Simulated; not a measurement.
## CdS with Pb replacing Cd: what each run costs

CdS with Pb replacing Cd, neutral cell. Cell: 32 atoms, space group P3m1, a = 8.300 Å, b = 8.300 Å, c = 13.474 Å, α = 90.00°, β = 90.00°, γ = 120.00°.

All runs are DFT with the program on 4 threads of Arm Neoverse V1 (aarch64; 8 cores open to the job, memory cap 8.0 GiB, no GPU), a shared host.

Task: Rank the runs by wall time, shortest first.
A. single point, PBE, 420 eV, 3×3×2 k-points, smearing 0.01 eV
B. relaxation of the ions, PBE, 420 eV, 3×3×2 k-points, smearing 0.01 eV
C. single point at relaxed positions, r2SCAN, 500 eV, 3×3×2 k-points, smearing 0.01 eV

Result: A (64 s, 3.9 GiB), C (2.1 min, 5.9 GiB), B (5.8 min, 4.4 GiB).
